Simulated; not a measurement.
# TiZn2O4: gradients and densities at the nuclei, part 2 of 3

Wanted: quadrupolar parameters for every site of TiZn2O4, with a sense of how robust they are. The cell is a computed entry of the Materials Project. Planned: a single point, then r2SCAN, then a check of width with method with grid.

DFT, PBE, plane-wave PAW, default files, scalar-relativistic, as far as a step names no other. The steps go on from the part before.

## (3) Functional r2SCAN

input.yaml, as its differences from that of step 2:

```diff
@@ -39,3 +39,3 @@
 hamiltonian:
-  xc: pbe
+  xc: r2scan
   pseudopotentials: { kind: paw }
@@ -48,5 +48 @@
     contact_densities: true
-  write_density: true
-  write_potential: true
-  elf: true
-  volumetric_format: npy
```

Started as:

```bash
dft run input.yaml --threads 1 --pin off --max-ram 2560MiB --backend cpu --events-out ev --progress --plain --runs-dir out
```

The program printed:

```text
Warning: RAYON_NUM_THREADS=1 ignored (pool sized by the plan → 1); use --threads N
Engine: dft, aarch64-unknown-linux-gnu
Pseudopotentials: kind: paw
Pseudopotential: Ti, paw, valence charge 12, recommended cutoff 500 eV (meta_gga), Ti.paw
Pseudopotential: Zn, paw, valence charge 12, recommended cutoff 500 eV (meta_gga), Zn.paw
Pseudopotential: O, paw, valence charge 6, recommended cutoff 500 eV (meta_gga), O.paw
Functional definition: r2SCAN
  parameter k0 = 0.174
  parameter k1 = 0.065
  parameter a1 = 4.9479
  exchange = r2scan_x(k0 = k0, k1 = k1, a1 = a1)
  correlation = r2scan_c
Crystal: 28 atoms, lattice volume = 314.377 Å³
Basis set: ecut = 500 eV, 7959 PW (Γ), exchange–correlation on 180×180×256 points (64 copies of the dense FFT grid, shifted against one another)
Bands: 148, of which v1, the nominal top of the filled ones, is band 120 counted from 1 (119 counted from 0)
Symmetry: 8 space group operations
Space group: P4122 (ITA 91), of the structure as read, at distance tolerance 6.8e-5 Å
k-points: 12 of 48
Non-local potential: Ti, projectors of the file, l = 0: 3, l = 1: 2, l = 2: 3, l = 3: 1
Non-local potential: Zn, projectors of the file, l = 0: 2, l = 1: 2, l = 2: 3, l = 3: 1
Non-local potential: O, projectors of the file, l = 0: 2, l = 1: 2, l = 2: 1
PAW form: soft (Blöchl's): semilocal exchange-correlation on the pseudo side does not see the compensation charge
PAW frozen core: Ti, regenerated for the run's functional (the file was generated under x = pbe(κ = 0.804, μ = 0.2195149727645171), c = pbe(β = 0.06672455060314922))
PAW frozen core: Zn, regenerated for the run's functional (the file was generated under x = pbe(κ = 0.804, μ = 0.2195149727645171), c = pbe(β = 0.06672455060314922))
PAW frozen core: O, regenerated for the run's functional (the file was generated under x = pbe(κ = 0.804, μ = 0.2195149727645171), c = pbe(β = 0.06672455060314922))
PAW one-centre angular grid: Ti, 590 points (default); XC on 160 Gauss nodes
PAW one-centre angular grid: Zn, 590 points (default); XC on 261 of its mesh's 2673 points in the sphere
PAW one-centre angular grid: O, 302 points (default); XC on 160 Gauss nodes
Initial density: superposition of atomic densities (neutral atoms: chi_scale 0, normalization atom), corrected by the library's trained network
Initial wavefunctions: pseudopotential atomic-orbital guess
Functional: x = r2scan, c = r2scan; τ floored in thin density (d = 2e-4 eV/Å³)
SCF iter   1: F=—  HF=-45744.417526 eV  |F-HF|=—  |Δ(HF+E_count)|=         —  Δρ=2.64e-2  dr2=2.39e0  dr2_τ=1.13e0  ethr=1.77e-3  ⟨swp⟩=6.0  Hψ=6968  notcnv=0  defer=63
preconditioner: auto → Resta (q_TF=auto, 2.608 Å⁻¹)  ε∞=8.0  [insulator: Δε(μ)=3.309 eV  Ē_g=11.399 eV  σ=0.020 eV  W_gap=1.00  n_scr=98 (ndim 8)  ℏωp=30.2 eV  f_vac=0.031  D(μ)=0.00/eV (n_scr^D=0)  ε∞_Penn≈8.0]
SCF iter   2: F=—  HF=-45744.380544 eV  |F-HF|=—  |Δ(HF+E_count)|=   3.70e-2  Δρ=8.04e-3  dr2=7.61e-2  dr2_τ=6.35e-2  ethr=9.95e-4  ⟨swp⟩=3.0  Hψ=3068  notcnv=0  defer=249
SCF iter   3: F=—  HF=-45744.376853 eV  |F-HF|=—  |Δ(HF+E_count)|=   3.69e-3  Δρ=4.67e-3  dr2=3.43e-2  dr2_τ=1.94e-3  ethr=3.17e-5  ⟨swp⟩=3.3  Hψ=2762  notcnv=0  defer=249
SCF iter   4: F=—  HF=-45744.374738 eV  |F-HF|=—  |Δ(HF+E_count)|=   2.12e-3  Δρ=1.12e-3  dr2=1.75e-3  dr2_τ=3.18e-4  ethr=1.43e-5  ⟨swp⟩=2.3  Hψ=2550  notcnv=0  defer=249
SCF iter   5: F=—  HF=-45744.373952 eV  |F-HF|=—  |Δ(HF+E_count)|=   7.86e-4  Δρ=4.21e-4  dr2=3.01e-4  dr2_τ=5.17e-5  ethr=7.29e-7  ⟨swp⟩=2.0  Hψ=2590  notcnv=0  defer=249
SCF iter   6: F=—  HF=-45744.374024 eV  |F-HF|=—  |Δ(HF+E_count)|=   7.18e-5  Δρ=1.59e-4  dr2=5.64e-5  dr2_τ=5.54e-6  ethr=1.25e-7  ⟨swp⟩=2.0  Hψ=2583  notcnv=0  defer=249
SCF iter   7: F=—  HF=-45744.374097 eV  |F-HF|=—  |Δ(HF+E_count)|=   7.32e-5  Δρ=5.11e-5  dr2=8.87e-6  dr2_τ=2.69e-7  ethr=2.35e-8  ⟨swp⟩=2.5  Hψ=3138  notcnv=0  defer=249
SCF iter   8: F=—  HF=-45744.374098 eV  |F-HF|=—  |Δ(HF+E_count)|=   7.92e-7  Δρ=1.33e-5  dr2=5.00e-7  dr2_τ=1.68e-8  ethr=3.70e-9  ⟨swp⟩=2.0  Hψ=2583  notcnv=0  defer=249
SCF iter   9: F=—  HF=-45744.374098 eV  |F-HF|=—  |Δ(HF+E_count)|=   1.12e-7  Δρ=9.34e-6  dr2=2.62e-7  dr2_τ=1.52e-8  ethr=4.17e-11  ⟨swp⟩=11.0  Hψ=9245  notcnv=0
SCF iter  10: F=-45744.374098 eV  HF=-45744.374098 eV  |F-HF|=2.28e-9  |Δ(HF+E_count)|=   1.10e-8  Δρ=2.61e-6  dr2=2.07e-8  dr2_τ=1.07e-9  ethr=4.17e-11  ⟨swp⟩=3.0  Hψ=6428  notcnv=0
SCF 1 converged in 10 iterations: F = -45744.374098 eV  dr2 = 2.07e-8
SCF converged after 10 iterations
Free energy (F): -45744.374098 eV
Harris-Foulkes:  -45744.374098 eV  (|F-HF|=2.28e-9)
Internal energy: -45744.374098 eV  (E = F + TS)
E sigma→0 (E₀):  -45744.374098 eV
Fermi energy:    8.801673 eV
--- Per-component energies (eV) ---
  E_band       = -678.697473
  E_kinetic    = 4939.860194
  E_local      = -22208.144252  (includes V_loc(G=0)·N_el)
  E_nonlocal   = 5762.921807
  E_hartree    = 8977.683650
  E_xc         = -2530.504090
  E_vxc        = -2640.482975  (∫ρ·V_xc dr)
  E_paw        = -21622.485427  (= ΣΔE_a)
  E_vpaw       = -4655.368970  (= ΣTr[D̂ρ^β])
  E_aug_tail   = 0.016186  (compensation charges beyond the density's cutoff)
  E_vtau       = 167.130507  (kinetic-family band-sum trace: ∫τ·v_τ [+ j·A + Jᵃ·Aᵃ] dr)
  E_ewald      = -19060.736332
  E_core_change = -2.985833  (= ΣΔE_core)
  E_smearing   = -0.000000  (= −TS)
  E_closure    = -0.000000  (closes the sum)
  Σ components = -45744.374098   (vs F -45744.374098, Δ=0.00e0)
--- Forces (eV/Å), atoms counted from 1 ---
  atom   1  Ti    -0.00000000    -0.10269430    -0.00000000
  atom   2  Ti     0.10269430     0.00000000     0.00000000
  atom   3  Ti    -0.10269430     0.00000000     0.00000000
  atom   4  Ti     0.00000000     0.10269430     0.00000000
  atom   5  Zn     0.00474417     0.00474417    -0.00000000
  atom   6  Zn    -0.00474417     0.00474417    -0.00000000
  atom   7  Zn     0.00474417    -0.00474417     0.00000000
  atom   8  Zn    -0.00474417    -0.00474417     0.00000000
  atom   9  Zn    -0.00000000    -0.04320227    -0.00000000
  atom  10  Zn     0.04320227     0.00000000     0.00000000
  atom  11  Zn    -0.04320227     0.00000000     0.00000000
  atom  12  Zn    -0.00000000     0.04320227     0.00000000
  atom  13  O     -0.12873942    -0.04908340     0.06132856
  atom  14  O      0.04908340    -0.12873942     0.06132856
  atom  15  O     -0.04908340     0.12873942     0.06132856
  atom  16  O     -0.12873942     0.04908340    -0.06132856
  atom  17  O      0.12873942    -0.04908340    -0.06132856
  atom  18  O      0.12873942     0.04908340     0.06132856
  atom  19  O     -0.04908340    -0.12873942    -0.06132856
  atom  20  O      0.04908340     0.12873942    -0.06132856
  atom  21  O      0.08170899    -0.02180465    -0.09988972
  atom  22  O      0.02180465     0.08170899    -0.09988972
  atom  23  O     -0.02180465    -0.08170899    -0.09988972
  atom  24  O      0.08170899     0.02180465     0.09988972
  atom  25  O     -0.08170899    -0.02180465     0.09988972
  atom  26  O     -0.08170899     0.02180465    -0.09988972
  atom  27  O     -0.02180465     0.08170899     0.09988972
  atom  28  O      0.02180465    -0.08170899     0.09988972
  max |Σ_I F_I| component: 4.16e-17 eV/Å
--- Stress (GPa, compression-positive) ---
       -7.002760       0.000000       0.000000
        0.000000      -7.002760       0.000000
        0.000000       0.000000      -7.170208
  P = ⅓ Tr σ = -7.0586 GPa (-70.586 kbar)
--- PAW observables at the nuclei: V_zz in 10²¹ V/m², potentials from the cell's mean, atoms counted from 1 ---
  atom   1  Ti V_zz =    -0.530271   η = 0.2862   by run symmetry: allowed   C_q = -3.1670 MHz
            electrostatic potential = -2525.738467 V   contact ρ = 56729.926981 e/Å³
  atom   2  Ti V_zz =    -0.530271   η = 0.2862   by run symmetry: allowed   C_q = -3.1670 MHz
            electrostatic potential = -2525.738467 V   contact ρ = 56729.926981 e/Å³
  atom   3  Ti V_zz =    -0.530271   η = 0.2862   by run symmetry: allowed   C_q = -3.1670 MHz
            electrostatic potential = -2525.738467 V   contact ρ = 56729.926981 e/Å³
  atom   4  Ti V_zz =    -0.530271   η = 0.2862   by run symmetry: allowed   C_q = -3.1670 MHz
            electrostatic potential = -2525.738467 V   contact ρ = 56729.926981 e/Å³
  atom   5  Zn V_zz =    +0.602378   η = 0.3408   by run symmetry: allowed   C_q = +1.7770 MHz
            electrostatic potential = -3945.667996 V   contact ρ = 166431.572142 e/Å³
  atom   6  Zn V_zz =    +0.602378   η = 0.3408   by run symmetry: allowed   C_q = +1.7770 MHz
            electrostatic potential = -3945.667996 V   contact ρ = 166431.572142 e/Å³
  atom   7  Zn V_zz =    +0.602378   η = 0.3408   by run symmetry: allowed   C_q = +1.7770 MHz
            electrostatic potential = -3945.667996 V   contact ρ = 166431.572142 e/Å³
  atom   8  Zn V_zz =    +0.602378   η = 0.3408   by run symmetry: allowed   C_q = +1.7770 MHz
            electrostatic potential = -3945.667996 V   contact ρ = 166431.572142 e/Å³
  atom   9  Zn V_zz =    -1.469494   η = 0.4878   by run symmetry: allowed   C_q = -4.3349 MHz
            electrostatic potential = -3945.872079 V   contact ρ = 166427.074124 e/Å³
  atom  10  Zn V_zz =    -1.469494   η = 0.4878   by run symmetry: allowed   C_q = -4.3349 MHz
            electrostatic potential = -3945.872079 V   contact ρ = 166427.074124 e/Å³
  atom  11  Zn V_zz =    -1.469494   η = 0.4878   by run symmetry: allowed   C_q = -4.3349 MHz
            electrostatic potential = -3945.872079 V   contact ρ = 166427.074124 e/Å³
  atom  12  Zn V_zz =    -1.469494   η = 0.4878   by run symmetry: allowed   C_q = -4.3349 MHz
            electrostatic potential = -3945.872079 V   contact ρ = 166427.074124 e/Å³
  atom  13  O  V_zz =    +3.074486   η = 0.3380   by run symmetry: allowed   C_q = -1.9016 MHz
            electrostatic potential = -624.318020 V   contact ρ = 2152.295131 e/Å³
  atom  14  O  V_zz =    +3.074486   η = 0.3380   by run symmetry: allowed   C_q = -1.9016 MHz
            electrostatic potential = -624.318020 V   contact ρ = 2152.295131 e/Å³
  atom  15  O  V_zz =    +3.074486   η = 0.3380   by run symmetry: allowed   C_q = -1.9016 MHz
            electrostatic potential = -624.318020 V   contact ρ = 2152.295131 e/Å³
  atom  16  O  V_zz =    +3.074486   η = 0.3380   by run symmetry: allowed   C_q = -1.9016 MHz
            electrostatic potential = -624.318020 V   contact ρ = 2152.295131 e/Å³
  atom  17  O  V_zz =    +3.074486   η = 0.3380   by run symmetry: allowed   C_q = -1.9016 MHz
            electrostatic potential = -624.318020 V   contact ρ = 2152.295131 e/Å³
  atom  18  O  V_zz =    +3.074486   η = 0.3380   by run symmetry: allowed   C_q = -1.9016 MHz
            electrostatic potential = -624.318020 V   contact ρ = 2152.295131 e/Å³
  atom  19  O  V_zz =    +3.074486   η = 0.3380   by run symmetry: allowed   C_q = -1.9016 MHz
            electrostatic potential = -624.318020 V   contact ρ = 2152.295131 e/Å³
  atom  20  O  V_zz =    +3.074486   η = 0.3380   by run symmetry: allowed   C_q = -1.9016 MHz
            electrostatic potential = -624.318020 V   contact ρ = 2152.295131 e/Å³
  atom  21  O  V_zz =    +3.264249   η = 0.2342   by run symmetry: allowed   C_q = -2.0190 MHz
            electrostatic potential = -624.365955 V   contact ρ = 2152.030702 e/Å³
  atom  22  O  V_zz =    +3.264249   η = 0.2342   by run symmetry: allowed   C_q = -2.0190 MHz
            electrostatic potential = -624.365955 V   contact ρ = 2152.030702 e/Å³
  atom  23  O  V_zz =    +3.264249   η = 0.2342   by run symmetry: allowed   C_q = -2.0190 MHz
            electrostatic potential = -624.365955 V   contact ρ = 2152.030702 e/Å³
  atom  24  O  V_zz =    +3.264249   η = 0.2342   by run symmetry: allowed   C_q = -2.0190 MHz
            electrostatic potential = -624.365955 V   contact ρ = 2152.030702 e/Å³
  atom  25  O  V_zz =    +3.264249   η = 0.2342   by run symmetry: allowed   C_q = -2.0190 MHz
            electrostatic potential = -624.365955 V   contact ρ = 2152.030702 e/Å³
  atom  26  O  V_zz =    +3.264249   η = 0.2342   by run symmetry: allowed   C_q = -2.0190 MHz
            electrostatic potential = -624.365955 V   contact ρ = 2152.030702 e/Å³
  atom  27  O  V_zz =    +3.264249   η = 0.2342   by run symmetry: allowed   C_q = -2.0190 MHz
            electrostatic potential = -624.365955 V   contact ρ = 2152.030702 e/Å³
  atom  28  O  V_zz =    +3.264249   η = 0.2342   by run symmetry: allowed   C_q = -2.0190 MHz
            electrostatic potential = -624.365955 V   contact ρ = 2152.030702 e/Å³
--- Band table (eV; the first three rows and the last of 12) ---
  k-point 0: bands = ["-51.5288", "-51.5172", "-51.5172", "-51.5057", "-26.8840", "-26.8056", "-26.8056", "-26.7136", "-26.7020", "-26.6936", "-26.6936", "-26.6497", "-26.6466", "-26.6318", "-26.6157", "-26.6157", "-11.4012", "-10.7696", "-10.7696", "-10.3856", "-10.3856", "-10.3738", "-10.2812", "-10.2532", "-10.2532", "-10.2480", "-10.2194", "-10.2030", "-10.1463", "-10.0773", "-10.0773", "-10.0358", "0.9117", "1.6507", "1.6507", "1.9261", "1.9851", "1.9851", "2.0235", "2.0235", "2.1918", "2.2435", "2.2531", "2.2566", "2.2566", "2.2997", "2.3337", "2.4158", "2.4416", "2.4471", "2.4797", "2.5201", "2.5909", "2.5909", "2.6209", "2.6209", "2.6512", "2.6529", "2.6738", "2.6738", "2.7577", "2.7586", "2.8196", "2.8196", "2.9836", "3.0083", "3.0083", "3.0301", "3.1550", "3.1998", "3.2128", "3.2128", "3.2732", "3.4564", "3.4584", "3.4584", "3.6127", "3.7656", "3.7656", "3.9145", "4.1730", "4.1730", "4.3430", "4.4065", "4.4523", "4.4602", "4.6049", "4.6049", "4.6165", "4.7898", "4.8606", "4.8606", "4.9060", "5.0037", "5.2134", "5.2134", "5.3995", "5.4292", "5.4292", "5.4584", "5.4584", "5.5017", "5.7453", "5.7453", "5.8011", "5.9824", "6.1201", "6.1348", "6.2424", "6.5924", "6.6325", "6.6325", "6.9520", "6.9520", "6.9760", "7.0381", "7.3668", "7.4003", "7.4021", "7.4021", "10.1630", "10.5968", "10.5968", "10.7091", "10.9156", "10.9615", "10.9712", "10.9712", "11.0108", "11.0108", "11.0775", "11.1419", "11.1842", "12.6266", "12.6266", "13.1710", "13.4097", "13.7038", "13.7148", "13.7148", "13.7672", "14.4805", "14.4849", "14.4849", "15.0206", "15.3103", "15.3103", "16.3120"]
  k-point 1: bands = ["-51.5272", "-51.5230", "-51.5114", "-51.5072", "-26.8740", "-26.8459", "-26.7619", "-26.7249", "-26.7072", "-26.7033", "-26.6790", "-26.6616", "-26.6374", "-26.6238", "-26.6233", "-26.6156", "-11.3121", "-11.0746", "-10.5081", "-10.4028", "-10.3837", "-10.3431", "-10.3014", "-10.2845", "-10.2596", "-10.2478", "-10.2148", "-10.1936", "-10.1197", "-10.0876", "-10.0847", "-10.0629", "1.0568", "1.3764", "1.8520", "1.9230", "1.9882", "2.0558", "2.0884", "2.1061", "2.1177", "2.1826", "2.1926", "2.2432", "2.2787", "2.2806", "2.3024", "2.3466", "2.3657", "2.3764", "2.4567", "2.5323", "2.5418", "2.6160", "2.6513", "2.6577", "2.6766", "2.7026", "2.7838", "2.8185", "2.8267", "2.8359", "2.8370", "2.8987", "2.9624", "2.9850", "2.9865", "3.0307", "3.0827", "3.1345", "3.1474", "3.2285", "3.2747", "3.4129", "3.4943", "3.5208", "3.5936", "3.6096", "3.7470", "3.8752", "3.9636", "4.0220", "4.2475", "4.2996", "4.3336", "4.3402", "4.4645", "4.5578", "4.8321", "4.8625", "4.8692", "4.9642", "5.0183", "5.1599", "5.2071", "5.2161", "5.3961", "5.4795", "5.5085", "5.5414", "5.6930", "5.7127", "5.7695", "5.8287", "5.8480", "5.9027", "5.9410", "6.1720", "6.4713", "6.4983", "6.6470", "6.6575", "6.6720", "6.8554", "6.8951", "6.9815", "7.3551", "7.3693", "7.3958", "7.3997", "10.2986", "10.4646", "10.7694", "10.7839", "10.8615", "10.9066", "10.9481", "10.9502", "10.9697", "10.9734", "11.0468", "11.0510", "11.7454", "12.4150", "12.7407", "12.9603", "13.4761", "13.6785", "13.7357", "13.7401", "13.7606", "13.9646", "14.8462", "14.8488", "15.0950", "15.2923", "15.4724", "15.9686"]
  k-point 2: bands = ["-51.5287", "-51.5172", "-51.5172", "-51.5057", "-26.8843", "-26.8056", "-26.8055", "-26.7135", "-26.7021", "-26.6940", "-26.6935", "-26.6499", "-26.6468", "-26.6317", "-26.6156", "-26.6156", "-11.3140", "-10.8054", "-10.7155", "-10.4542", "-10.4059", "-10.3870", "-10.3467", "-10.3096", "-10.2550", "-10.2212", "-10.1902", "-10.1668", "-10.1637", "-10.0845", "-10.0544", "-10.0296", "1.0739", "1.6032", "1.7371", "1.9865", "2.0178", "2.0212", "2.0238", "2.0764", "2.1487", "2.1907", "2.2274", "2.2289", "2.2879", "2.3261", "2.3901", "2.3917", "2.4145", "2.4606", "2.4919", "2.5169", "2.5336", "2.6033", "2.6189", "2.6498", "2.6678", "2.7355", "2.7735", "2.7782", "2.7994", "2.8510", "2.8598", "2.8721", "2.9705", "3.0008", "3.0349", "3.0622", "3.1247", "3.1869", "3.2141", "3.2336", "3.2515", "3.3537", "3.4419", "3.4664", "3.6262", "3.7202", "3.7377", "3.8618", "3.9858", "4.0433", "4.1437", "4.2519", "4.3318", "4.4912", "4.5299", "4.5490", "4.7383", "4.8132", "4.8879", "4.9805", "5.0212", "5.0354", "5.1568", "5.2190", "5.2458", "5.3301", "5.4227", "5.4872", "5.5500", "5.5958", "5.6402", "5.7701", "5.8332", "5.9409", "6.0015", "6.1710", "6.3268", "6.4921", "6.6981", "6.8069", "6.8311", "6.8793", "7.0339", "7.0496", "7.1168", "7.2059", "7.2539", "7.2720", "10.2664", "10.6545", "10.6769", "10.7807", "10.8862", "10.8947", "10.9064", "10.9671", "10.9840", "11.0575", "11.1187", "11.1350", "11.7569", "12.7062", "12.8202", "13.2159", "13.3248", "13.4123", "13.6170", "13.6449", "13.7224", "14.4718", "14.6631", "14.7855", "14.8437", "15.3463", "15.3623", "15.7998"]
  k-point 11: bands = ["-51.5272", "-51.5230", "-51.5115", "-51.5072", "-26.8746", "-26.8458", "-26.7617", "-26.7248", "-26.7077", "-26.7038", "-26.6793", "-26.6619", "-26.6373", "-26.6233", "-26.6232", "-26.6156", "-10.9338", "-10.8655", "-10.6617", "-10.6031", "-10.4957", "-10.4705", "-10.3510", "-10.3048", "-10.2990", "-10.2978", "-10.2397", "-10.2246", "-10.1011", "-10.0572", "-10.0424", "-10.0252", "1.6610", "1.6800", "1.7528", "1.7656", "1.9875", "1.9993", "2.0871", "2.0915", "2.2393", "2.2399", "2.2689", "2.3122", "2.3254", "2.3608", "2.3828", "2.3897", "2.4143", "2.4361", "2.4770", "2.5124", "2.5892", "2.6300", "2.6540", "2.6562", "2.6612", "2.6821", "2.7369", "2.7683", "2.7784", "2.8283", "2.9874", "3.1159", "3.1316", "3.1360", "3.1481", "3.1610", "3.1709", "3.1843", "3.1867", "3.1982", "3.3662", "3.4293", "3.4693", "3.5537", "3.5993", "3.7459", "3.7745", "3.9011", "3.9108", "4.1586", "4.2385", "4.3088", "4.3243", "4.3244", "4.4843", "4.4914", "4.5445", "4.6057", "4.7827", "4.8721", "4.9457", "4.9992", "5.0608", "5.1096", "5.1375", "5.2806", "5.3248", "5.3496", "5.3860", "5.5470", "5.6125", "5.6963", "5.7612", "5.8494", "5.8742", "5.9420", "6.3412", "6.3983", "6.4052", "6.4410", "6.7146", "6.7568", "6.8349", "6.8584", "6.9864", "7.1352", "7.1977", "7.2076", "10.6445", "10.6460", "10.7418", "10.7646", "10.8542", "10.9066", "10.9324", "10.9789", "11.1299", "11.2234", "11.2884", "11.3114", "12.1184", "12.3229", "12.6963", "12.9615", "13.3747", "13.4038", "13.5588", "13.7879", "14.5560", "14.5988", "14.6063", "14.7880", "15.2789", "15.3342", "15.5035", "15.6901"]
--- Löwdin populations: 28 sites ---
  site symbol       q [e]
     0     Ti     10.6154
     1     Ti     10.6154
     2     Ti     10.6154
     3     Ti     10.6154
     4     Zn     10.4971
     5     Zn     10.4971
     6     Zn     10.4971
     7     Zn     10.4971
     8     Zn     10.5055
     9     Zn     10.5055
    10     Zn     10.5055
    11     Zn     10.5055
    12      O      7.0408
    13      O      7.0408
    14      O      7.0408
    15      O      7.0408
    16      O      7.0408
    17      O      7.0408
    18      O      7.0408
    19      O      7.0408
    20      O      6.9603
    21      O      6.9603
    22      O      6.9603
    23      O      6.9603
    24      O      6.9603
    25      O      6.9603
    26      O      6.9603
    27      O      6.9603
  spilling = 0.006332 (of n_electrons = 240.000000)
```

Wall time 3.6 min (1 thread of Arm Neoverse V1, shared host); peak memory 1.3 GiB.

The run ends with gap on the mesh 2.76 eV, largest force 0.151 eV/Å, pressure -7.1 GPa.

Beside the values of step 2 (V_zz in 10²¹ V/m²):

| site | atoms | V_zz, PBE | V_zz, r2SCAN | η, PBE | η, r2SCAN |
| --- | --- | --- | --- | --- | --- |
| Ti | 1, 2, 3, … | -0.48 | -0.53 | 0.31 | 0.29 |
| Zn5 | 5, 6, 7, … | 0.59 | 0.60 | 0.24 | 0.34 |
| Zn9 | 9, 10, 11, … | -1.49 | -1.47 | 0.45 | 0.49 |
| O13 | 13, 14, 15, … | 3.30 | 3.07 | 0.43 | 0.34 |
| O21 | 21, 22, 23, … | 3.48 | 3.26 | 0.31 | 0.23 |

The sizes of the gradients above 0.15 moved by 6 % in the median, 10 % at the site that moves most (small gradients counted from 0.15; Ti, -0.48 to -0.53). The cutoff follows the datasets, from 420 to 500 eV.

[end of part 2 of 3]
